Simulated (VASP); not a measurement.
Crystal: Al2O3.

```
CELL_PARAMETERS angstrom
2.39880 1.38495 4.46271
-2.39880 1.38495 4.46271
0.00000 -2.76990 4.46271
ATOMIC_POSITIONS crystal
Al 0.69320 0.69320 0.69320
Al 0.30680 0.30680 0.30680
Al 0.50000 0.50000 0.50000
Al 0.00000 0.00000 0.00000
O 0.10797 0.39604 0.72036
O 0.27964 0.89203 0.60396
O 0.60396 0.27964 0.89203
O 0.39604 0.72036 0.10797
O 0.72036 0.10797 0.39604
O 0.89203 0.60396 0.27964
```

Measurements of this composition are mostly on another form, of space group No. 167.

- Program: VASP 6.6.1
- Task: relaxation of cell and atoms
- Functional: revPBE
- Dispersion: D2
- Potentials or basis: VASP PAW PBE potentials, release 64 (Al, O)
- Cutoff: 600 eV
- k mesh: 5 × 5 × 5
- Occupations: fermi-dirac, width 0.05 eV
- Spin: no spin polarisation

At the start: pressure 4.6 GPa; volume 8.90 Å³/atom.

**Question.** How do energy, volume and symmetry change on relaxing?

**Answer.** Over 8 steps the energy falls by 5.4 meV/atom and the volume is 9.01 Å³/atom (+1.3 %); space group R-3 (No. 148, to 0.05 Å).

Step by step:
```
step  energy change (eV)  largest force (eV/Å)  pressure (GPa)  volume (Å³)
   1              0.0000                0.4484            4.63        88.96
   2             -0.0104                0.2552           -5.21        92.31
   3             -0.0422                0.1977           -0.83        90.72
   4             -0.0500                0.1235           -0.36        90.41
   5             -0.0516                0.0799            0.01        90.18
   6             -0.0531                0.0476            0.02        90.11
   7             -0.0532                0.0459            0.02        90.09
   8             -0.0536                0.0100            0.10        90.08
```

Final structure:
```
Al O
1.0
     2.41758    1.39579    4.44907
    -2.41758    1.39579    4.44907
     0.00000   -2.79158    4.44907
Al O
4 6
Cartesian
  0.0000 0.0000 9.2840
  0.0000 0.0000 4.0632
  0.0000 0.0000 6.6736
  0.0000 0.0000 13.3472
  -0.7008 -1.3177 5.4658
  -1.4916 -0.0520 7.8814
  0.7908 -1.2658 7.8814
  -0.7908 1.2658 5.4658
  1.4916 0.0520 5.4658
  0.7008 1.3177 7.8814
```

Caveat: the PAW data sets were made with another functional, which shifts forces and pressure a little.

Timing: the revPBE+D2 cell relaxation behind this (10 atoms in its input) needed 4.6 min on one MPI rank of AMD EPYC 9R45 (Zen 5). The command was `mpirun -np 1 vasp_std > vasp.out`. The host was shared with other jobs.
